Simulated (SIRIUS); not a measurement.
# AlP (F-43m) in SIRIUS: equation of state, part 2 of 3

SIRIUS 7.12.0.

## (3) Equation of state, PBEsol, 19.44 Å³/atom (volume scaled by 0.96)

Contents of sirius.json:

```json
{
  "control": {
    "processing_unit": "cpu",
    "std_evp_solver_name": "lapack",
    "gen_evp_solver_name": "lapack",
    "verbosity": 2,
    "print_forces": false,
    "ortho_rf": true,
    "use_second_variation": true,
    "rmt_max": 3.0,
    "num_bands_to_print": 19,
    "save_wf": true
  },
  "parameters": {
    "electronic_structure_method": "full_potential_lapwlo",
    "xc_functionals": ["XC_GGA_X_PBE_SOL", "XC_GGA_C_PBE_SOL"],
    "core_relativity": "dirac",
    "valence_relativity": "iora",
    "num_fv_states": 19,
    "smearing": "fermi_dirac",
    "smearing_width": 0.0018374661,
    "pw_cutoff": 20,
    "gk_cutoff": 3.63,
    "lmax_apw": 10,
    "lmax_rho": 8,
    "lmax_pot": 8,
    "num_mag_dims": 0,
    "auto_rmt": 0,
    "ngridk": [8, 8, 8],
    "shiftk": [0, 0, 0],
    "num_dft_iter": 80,
    "energy_tol": 1e-07,
    "density_tol": 1e-05,
    "use_symmetry": true
  },
  "settings": {"tol_ne": 1e-10},
  "iterative_solver": {"type": "exact"},
  "mixer": {"type": "anderson", "beta": 0.5, "max_history": 8},
  "unit_cell": {
    "lattice_vectors": [[0.0, 5.0808393635, 5.0808393635], [5.0808393635, 0.0, 5.0808393635], [5.0808393635, 5.0808393635, 0.0]],
    "atom_types": ["Al", "P"],
    "atom_files": {"Al": "Al.json", "P": "P.json"},
    "atoms": {"Al": [[0.0, 0.0, 0.0]], "P": [[0.75, 0.75, 0.75]]}
  }
}
```

Contents of Al.json:

```json
{
  "name": "aluminium",
  "symbol": "Al",
  "number": 13,
  "mass": 26.9815386,
  "rmin": 1e-06,
  "rmt": 2.15,
  "nrmt": 800,
  "rinf": 20.43,
  "core": "1s",
  "valence": [
    {"basis": [{"enu": -0.02, "dme": 0, "n": 0, "auto": 0}, {"enu": -0.02, "dme": 1, "n": 0, "auto": 0}]},
    {"l": 0, "n": 1, "basis": [{"enu": 0.0373, "dme": 0, "n": 0, "auto": 0}]},
    {"l": 1, "n": 2, "basis": [{"enu": 0.08, "dme": 0, "n": 0, "auto": 0}]},
    {"l": 2, "n": 3, "basis": [{"enu": 0.08, "dme": 0, "n": 0, "auto": 0}]},
    {"l": 3, "n": 4, "basis": [{"enu": 0.08, "dme": 0, "n": 0, "auto": 0}]}
  ],
  "lo": [
    {
      "l": 0,
      "basis": [{"enu": 0.0373, "dme": 0, "n": 0, "auto": 0}, {"enu": 0.0373, "dme": 1, "n": 0, "auto": 0}]
    },
    {
      "l": 0,
      "basis": [{"enu": -3.765, "dme": 0, "n": 2, "auto": 1}, {"enu": -3.765, "dme": 1, "n": 2, "auto": 1}]
    },
    {
      "l": 0,
      "basis": [{"enu": -3.765, "dme": 1, "n": 2, "auto": 1}, {"enu": 0.0373, "dme": 0, "n": 0, "auto": 0}]
    },
    {
      "l": 0,
      "basis": [{"enu": 0.0373, "dme": 0, "n": 0, "auto": 0}, {"enu": 3.4987, "dme": 0, "n": 0, "auto": 0}]
    },
    {"l": 1, "basis": [{"enu": 0.08, "dme": 0, "n": 0, "auto": 0}, {"enu": 0.08, "dme": 1, "n": 0, "auto": 0}]},
    {
      "l": 1,
      "basis": [{"enu": -2.3797, "dme": 0, "n": 2, "auto": 1}, {"enu": -2.3797, "dme": 1, "n": 2, "auto": 1}]
    },
    {
      "l": 1,
      "basis": [{"enu": -2.3797, "dme": 1, "n": 2, "auto": 1}, {"enu": 0.08, "dme": 0, "n": 0, "auto": 0}]
    },
    {"l": 1, "basis": [{"enu": 0.08, "dme": 0, "n": 0, "auto": 0}, {"enu": 4.0605, "dme": 0, "n": 0, "auto": 0}]},
    {"l": 2, "basis": [{"enu": 0.08, "dme": 0, "n": 0, "auto": 0}, {"enu": 0.08, "dme": 1, "n": 0, "auto": 0}]},
    {"l": 2, "basis": [{"enu": 0.08, "dme": 1, "n": 0, "auto": 0}, {"enu": 0.08, "dme": 2, "n": 0, "auto": 0}]},
    {"l": 2, "basis": [{"enu": 0.08, "dme": 0, "n": 0, "auto": 0}, {"enu": 3.4548, "dme": 0, "n": 0, "auto": 0}]},
    {"l": 3, "basis": [{"enu": 0.08, "dme": 0, "n": 0, "auto": 0}, {"enu": 0.08, "dme": 1, "n": 0, "auto": 0}]}
  ],
  "free_atom": [... radial grid and density of the free atom, the start of the SCF ...]
}
```

Contents of P.json:

```json
{
  "name": "phosphorus",
  "symbol": "P",
  "number": 15,
  "mass": 30.973762,
  "rmin": 1e-06,
  "rmt": 2.15,
  "nrmt": 800,
  "rinf": 15.16,
  "core": "1s",
  "valence": [
    {"basis": [{"enu": -0.02, "dme": 0, "n": 0, "auto": 0}, {"enu": -0.02, "dme": 1, "n": 0, "auto": 0}]},
    {"l": 0, "n": 1, "basis": [{"enu": -0.0245, "dme": 0, "n": 0, "auto": 0}]},
    {"l": 1, "n": 2, "basis": [{"enu": 0.08, "dme": 0, "n": 0, "auto": 0}]},
    {"l": 2, "n": 3, "basis": [{"enu": 0.08, "dme": 0, "n": 0, "auto": 0}]},
    {"l": 3, "n": 4, "basis": [{"enu": 0.08, "dme": 0, "n": 0, "auto": 0}]}
  ],
  "lo": [
    {
      "l": 0,
      "basis": [{"enu": -0.0245, "dme": 0, "n": 0, "auto": 0}, {"enu": -0.0245, "dme": 1, "n": 0, "auto": 0}]
    },
    {
      "l": 0,
      "basis": [{"enu": -0.0245, "dme": 1, "n": 0, "auto": 0}, {"enu": -0.0245, "dme": 2, "n": 0, "auto": 0}]
    },
    {
      "l": 0,
      "basis": [{"enu": -6.0706, "dme": 0, "n": 2, "auto": 1}, {"enu": -6.0706, "dme": 1, "n": 2, "auto": 1}]
    },
    {
      "l": 0,
      "basis": [{"enu": -0.0245, "dme": 0, "n": 0, "auto": 0}, {"enu": 2.5715, "dme": 0, "n": 0, "auto": 0}]
    },
    {"l": 1, "basis": [{"enu": 0.08, "dme": 0, "n": 0, "auto": 0}, {"enu": 0.08, "dme": 1, "n": 0, "auto": 0}]},
    {
      "l": 1,
      "basis": [{"enu": -4.2888, "dme": 0, "n": 2, "auto": 1}, {"enu": -4.2888, "dme": 1, "n": 2, "auto": 1}]
    },
    {
      "l": 1,
      "basis": [{"enu": -4.2888, "dme": 1, "n": 2, "auto": 1}, {"enu": 0.08, "dme": 0, "n": 0, "auto": 0}]
    },
    {"l": 1, "basis": [{"enu": 0.08, "dme": 0, "n": 0, "auto": 0}, {"enu": 4.0605, "dme": 0, "n": 0, "auto": 0}]},
    {"l": 2, "basis": [{"enu": 0.08, "dme": 0, "n": 0, "auto": 0}, {"enu": 0.08, "dme": 1, "n": 0, "auto": 0}]},
    {"l": 2, "basis": [{"enu": 0.08, "dme": 1, "n": 0, "auto": 0}, {"enu": 0.08, "dme": 2, "n": 0, "auto": 0}]},
    {"l": 2, "basis": [{"enu": 0.08, "dme": 0, "n": 0, "auto": 0}, {"enu": 3.4548, "dme": 0, "n": 0, "auto": 0}]},
    {"l": 3, "basis": [{"enu": 0.08, "dme": 0, "n": 0, "auto": 0}, {"enu": 0.08, "dme": 1, "n": 0, "auto": 0}]}
  ],
  "free_atom": [... radial grid and density of the free atom, the start of the SCF ...]
}
```

Contents of sirius_start.json:

```json
{
  "control": {
    "processing_unit": "cpu",
    "std_evp_solver_name": "lapack",
    "gen_evp_solver_name": "lapack",
    "verbosity": 1,
    "print_forces": false,
    "ortho_rf": true,
    "use_second_variation": true,
    "rmt_max": 3.0,
    "num_bands_to_print": 19,
    "save_wf": false
  },
  "parameters": {
    "electronic_structure_method": "full_potential_lapwlo",
    "xc_functionals": ["XC_LDA_X", "XC_LDA_C_PW"],
    "core_relativity": "dirac",
    "valence_relativity": "iora",
    "num_fv_states": 19,
    "smearing": "fermi_dirac",
    "smearing_width": 0.0055123983,
    "pw_cutoff": 20,
    "gk_cutoff": 2.9,
    "lmax_apw": 10,
    "lmax_rho": 8,
    "lmax_pot": 8,
    "num_mag_dims": 0,
    "auto_rmt": 0,
    "ngridk": [3, 3, 3],
    "shiftk": [0, 0, 0],
    "num_dft_iter": 30,
    "energy_tol": 0.01,
    "density_tol": 0.05,
    "use_symmetry": true
  },
  "settings": {"tol_ne": 1e-10},
  "iterative_solver": {"type": "exact"},
  "mixer": {"type": "anderson", "beta": 0.5, "max_history": 8},
  "unit_cell": {
    "lattice_vectors": [[0.0, 5.0808393635, 5.0808393635], [5.0808393635, 0.0, 5.0808393635], [5.0808393635, 5.0808393635, 0.0]],
    "atom_types": ["Al", "P"],
    "atom_files": {"Al": "Al.json", "P": "P.json"},
    "atoms": {"Al": [[0.0, 0.0, 0.0]], "P": [[0.75, 0.75, 0.75]]}
  }
}
```

Potentials or basis: all-electron FP-LAPW, apw+lo standard.

Run with:

```
> OMP_NUM_THREADS=1 sirius.scf --input=sirius_start.json --output=start.json
> OMP_NUM_THREADS=1 sirius.scf --input=sirius.json --output=output.json --task=1
```

The log of the run:

```text
[info] SIRIUS version : 7.12.0
[info] number of MPI ranks           : 1
[info] MPI grid                      : 1 1
[info] maximum number of OMP threads : 1
[fft] FFT context for density and potential
[fft] =====================================
[fft]   plane wave cutoff                     : 20
[fft]   grid size                             : 48 48 48   total : 110592
[fft]   grid limits                           : -23 24   -23 24   -23 24
[fft]   number of G-vectors within the cutoff : 35557
[fft]   number of G-shells                    : 952
[fft] FFT context for coarse grid
[fft] =====================================
[fft]   plane wave cutoff                     : 7.26
[fft]   grid size                             : 20 20 20   total : 8000
[fft]   grid limits                           : -9 10   -9 10   -9 10
[fft]   number of G-vectors within the cutoff : 1687
[fft]   number of G-shells                    : 67
[unit cell] lattice vectors
[unit cell]   a1 :       0.0000000000      5.0808393635      5.0808393635
[unit cell]   a2 :       5.0808393635      0.0000000000      5.0808393635
[unit cell]   a3 :       5.0808393635      5.0808393635      0.0000000000
[unit cell] reciprocal lattice vectors
[unit cell]   b1 :      -0.6183215860      0.6183215860      0.6183215860
[unit cell]   b2 :       0.6183215860     -0.6183215860      0.6183215860
[... 366 lines left out ...]
[find] iteration : 3, RMS (target) : 1.1089e-03 (1.0000e-05) , energy difference (target) : -6.9512e-07 (1.0000e-07)
[find] Total energy                   :    -583.91187804 (Ha),   -1167.82375609 (Ry)
[find] iteration : 4, RMS (target) : 6.4145e-05 (1.0000e-05) , energy difference (target) : -1.2166e-06 (1.0000e-07)
[... 13 lines left out ...]
[find] valence_eval_sum               :     -56.99464858
[find] core_eval_sum                  :    -262.06411409
[find] kinetic energy                 :     585.40415384
[find] enuc                           :    -702.90345782
[find] <rho|V^{XC}>                   :     -53.22060861
[find] <rho|E^{XC}>                   :     -40.79141154
[find] <mag|B^{XC}>                   :       0.00000000
[find] <rho|V^{H}>                    :    -851.24230791
[find] smearing (-TS)                 :      -0.00000000
[find] SCF correction                 :      -0.00000854
[find] Total energy                   :    -583.91187801 (Ha),   -1167.82375603 (Ry)
[find] Free energy (E-TS)             :    -583.91187802 (Ha),   -1167.82375603 (Ry)
[find] band gap (eV)                  :       1.34930995
[find] Efermi                         :       0.18911480
[find] iteration : 6, RMS (target) : 1.1566e-06 (1.0000e-05) , energy difference (target) : -1.1543e-09 (1.0000e-07)
[find] converged after 7 SCF iterations!
[find] Charges and magnetic moments
[find] --------------------------------------------------------------------------------
[find] atom      charge    core leakage
[find] --------------------------------------------------------------------------------
[find]    0   11.226284    0.000000e+00
[find]    1   13.364614    0.000000e+00
[find] total core leakage    : 0.00000000e+00
[find] interstitial charge   : 3.409101
[find] total charge          : 28.000000
[find] Energy
[find] --------------------------------------------------------------------------------
[find] valence_eval_sum               :     -56.99464858
[find] core_eval_sum                  :    -262.06411409
[find] kinetic energy                 :     585.40415384
[find] enuc                           :    -702.90345782
[find] <rho|V^{XC}>                   :     -53.22060861
[find] <rho|E^{XC}>                   :     -40.79141154
[find] <mag|B^{XC}>                   :       0.00000000
[find] <rho|V^{H}>                    :    -851.24230791
[find] smearing (-TS)                 :      -0.00000000
[find] SCF correction                 :      -0.00000854
[find] Total energy                   :    -583.91187801 (Ha),   -1167.82375603 (Ry)
[find] Free energy (E-TS)             :    -583.91187802 (Ha),   -1167.82375603 (Ry)
[find] band gap (eV)                  :       1.34930995
[find] Efermi                         :       0.18911480
```

It took 31 s on 1 thread of Intel Xeon Platinum 8488C (Sapphire Rapids), shared host; peak memory 0.41 GiB.

Results:

| Item | Value |
| --- | --- |
| Free energy | -15889.0516 eV |
| Band gap on the k mesh | 1.35 eV, indirect (least direct gap 3.57 eV) |
| All electrons inside the program's atomic spheres | P 13.36; Al 11.23 (radii Al 2.15, P 2.15 bohr) |

## (4) Equation of state, PBEsol, 19.84 Å³/atom (volume scaled by 0.98)

Edit sirius.json of step 3 so:

```diff
@@ -39,3 +39,3 @@
   "unit_cell": {
-    "lattice_vectors": [[0.0, 5.0808393635, 5.0808393635], [5.0808393635, 0.0, 5.0808393635], [5.0808393635, 5.0808393635, 0.0]],
+    "lattice_vectors": [[0.0, 5.1158807423, 5.1158807423], [5.1158807423, 0.0, 5.1158807423], [5.1158807423, 5.1158807423, 0.0]],
     "atom_types": ["Al", "P"],
```

Contents of Al.json:

```json
{
  "name": "aluminium",
  "symbol": "Al",
  "number": 13,
  "mass": 26.9815386,
  "rmin": 1e-06,
  "rmt": 2.15,
  "nrmt": 800,
  "rinf": 20.43,
  "core": "1s",
  "valence": [
    {"basis": [{"enu": -0.03, "dme": 0, "n": 0, "auto": 0}, {"enu": -0.03, "dme": 1, "n": 0, "auto": 0}]},
    {"l": 0, "n": 1, "basis": [{"enu": 0.0273, "dme": 0, "n": 0, "auto": 0}]},
    {"l": 1, "n": 2, "basis": [{"enu": 0.07, "dme": 0, "n": 0, "auto": 0}]},
    {"l": 2, "n": 3, "basis": [{"enu": 0.07, "dme": 0, "n": 0, "auto": 0}]},
    {"l": 3, "n": 4, "basis": [{"enu": 0.07, "dme": 0, "n": 0, "auto": 0}]}
  ],
  "lo": [
    {
      "l": 0,
      "basis": [{"enu": 0.0273, "dme": 0, "n": 0, "auto": 0}, {"enu": 0.0273, "dme": 1, "n": 0, "auto": 0}]
    },
    {
      "l": 0,
      "basis": [{"enu": -3.775, "dme": 0, "n": 2, "auto": 1}, {"enu": -3.775, "dme": 1, "n": 2, "auto": 1}]
    },
    {
      "l": 0,
      "basis": [{"enu": -3.775, "dme": 1, "n": 2, "auto": 1}, {"enu": 0.0273, "dme": 0, "n": 0, "auto": 0}]
    },
    {
      "l": 0,
      "basis": [{"enu": 0.0273, "dme": 0, "n": 0, "auto": 0}, {"enu": 3.4887, "dme": 0, "n": 0, "auto": 0}]
    },
    {"l": 1, "basis": [{"enu": 0.07, "dme": 0, "n": 0, "auto": 0}, {"enu": 0.07, "dme": 1, "n": 0, "auto": 0}]},
    {
      "l": 1,
      "basis": [{"enu": -2.3897, "dme": 0, "n": 2, "auto": 1}, {"enu": -2.3897, "dme": 1, "n": 2, "auto": 1}]
    },
    {
      "l": 1,
      "basis": [{"enu": -2.3897, "dme": 1, "n": 2, "auto": 1}, {"enu": 0.07, "dme": 0, "n": 0, "auto": 0}]
    },
    {"l": 1, "basis": [{"enu": 0.07, "dme": 0, "n": 0, "auto": 0}, {"enu": 4.0505, "dme": 0, "n": 0, "auto": 0}]},
    {"l": 2, "basis": [{"enu": 0.07, "dme": 0, "n": 0, "auto": 0}, {"enu": 0.07, "dme": 1, "n": 0, "auto": 0}]},
    {"l": 2, "basis": [{"enu": 0.07, "dme": 1, "n": 0, "auto": 0}, {"enu": 0.07, "dme": 2, "n": 0, "auto": 0}]},
    {"l": 2, "basis": [{"enu": 0.07, "dme": 0, "n": 0, "auto": 0}, {"enu": 3.4448, "dme": 0, "n": 0, "auto": 0}]},
    {"l": 3, "basis": [{"enu": 0.07, "dme": 0, "n": 0, "auto": 0}, {"enu": 0.07, "dme": 1, "n": 0, "auto": 0}]}
  ],
  "free_atom": [... radial grid and density of the free atom, the start of the SCF ...]
}
```

Contents of P.json:

```json
{
  "name": "phosphorus",
  "symbol": "P",
  "number": 15,
  "mass": 30.973762,
  "rmin": 1e-06,
  "rmt": 2.15,
  "nrmt": 800,
  "rinf": 15.16,
  "core": "1s",
  "valence": [
    {"basis": [{"enu": -0.03, "dme": 0, "n": 0, "auto": 0}, {"enu": -0.03, "dme": 1, "n": 0, "auto": 0}]},
    {"l": 0, "n": 1, "basis": [{"enu": -0.0345, "dme": 0, "n": 0, "auto": 0}]},
    {"l": 1, "n": 2, "basis": [{"enu": 0.07, "dme": 0, "n": 0, "auto": 0}]},
    {"l": 2, "n": 3, "basis": [{"enu": 0.07, "dme": 0, "n": 0, "auto": 0}]},
    {"l": 3, "n": 4, "basis": [{"enu": 0.07, "dme": 0, "n": 0, "auto": 0}]}
  ],
  "lo": [
    {
      "l": 0,
      "basis": [{"enu": -0.0345, "dme": 0, "n": 0, "auto": 0}, {"enu": -0.0345, "dme": 1, "n": 0, "auto": 0}]
    },
    {
      "l": 0,
      "basis": [{"enu": -0.0345, "dme": 1, "n": 0, "auto": 0}, {"enu": -0.0345, "dme": 2, "n": 0, "auto": 0}]
    },
    {
      "l": 0,
      "basis": [{"enu": -6.0806, "dme": 0, "n": 2, "auto": 1}, {"enu": -6.0806, "dme": 1, "n": 2, "auto": 1}]
    },
    {
      "l": 0,
      "basis": [{"enu": -0.0345, "dme": 0, "n": 0, "auto": 0}, {"enu": 2.5615, "dme": 0, "n": 0, "auto": 0}]
    },
    {"l": 1, "basis": [{"enu": 0.07, "dme": 0, "n": 0, "auto": 0}, {"enu": 0.07, "dme": 1, "n": 0, "auto": 0}]},
    {
      "l": 1,
      "basis": [{"enu": -4.2988, "dme": 0, "n": 2, "auto": 1}, {"enu": -4.2988, "dme": 1, "n": 2, "auto": 1}]
    },
    {
      "l": 1,
      "basis": [{"enu": -4.2988, "dme": 1, "n": 2, "auto": 1}, {"enu": 0.07, "dme": 0, "n": 0, "auto": 0}]
    },
    {"l": 1, "basis": [{"enu": 0.07, "dme": 0, "n": 0, "auto": 0}, {"enu": 4.0505, "dme": 0, "n": 0, "auto": 0}]},
    {"l": 2, "basis": [{"enu": 0.07, "dme": 0, "n": 0, "auto": 0}, {"enu": 0.07, "dme": 1, "n": 0, "auto": 0}]},
    {"l": 2, "basis": [{"enu": 0.07, "dme": 1, "n": 0, "auto": 0}, {"enu": 0.07, "dme": 2, "n": 0, "auto": 0}]},
    {"l": 2, "basis": [{"enu": 0.07, "dme": 0, "n": 0, "auto": 0}, {"enu": 3.4448, "dme": 0, "n": 0, "auto": 0}]},
    {"l": 3, "basis": [{"enu": 0.07, "dme": 0, "n": 0, "auto": 0}, {"enu": 0.07, "dme": 1, "n": 0, "auto": 0}]}
  ],
  "free_atom": [... radial grid and density of the free atom, the start of the SCF ...]
}
```

Edit sirius_start.json of step 3 so:

```diff
@@ -39,3 +39,3 @@
   "unit_cell": {
-    "lattice_vectors": [[0.0, 5.0808393635, 5.0808393635], [5.0808393635, 0.0, 5.0808393635], [5.0808393635, 5.0808393635, 0.0]],
+    "lattice_vectors": [[0.0, 5.1158807423, 5.1158807423], [5.1158807423, 0.0, 5.1158807423], [5.1158807423, 5.1158807423, 0.0]],
     "atom_types": ["Al", "P"],
```

Run with:

```
> OMP_NUM_THREADS=1 sirius.scf --input=sirius_start.json --output=start.json
> OMP_NUM_THREADS=1 sirius.scf --input=sirius.json --output=output.json --task=1
```

Wall time 27 s (1 thread of Intel Xeon Platinum 8488C (Sapphire Rapids), shared host); peak memory 0.41 GiB.

The run converged. Its results:

| Quantity | Value |
| --- | --- |
| Free energy | -15889.0710 eV |
| Band gap on the k mesh | 1.39 eV, indirect (least direct gap 3.41 eV) |
| All electrons inside the program's atomic spheres | P 13.34; Al 11.20 (radii Al 2.15, P 2.15 bohr) |

(Continued in part 3 of 3.)
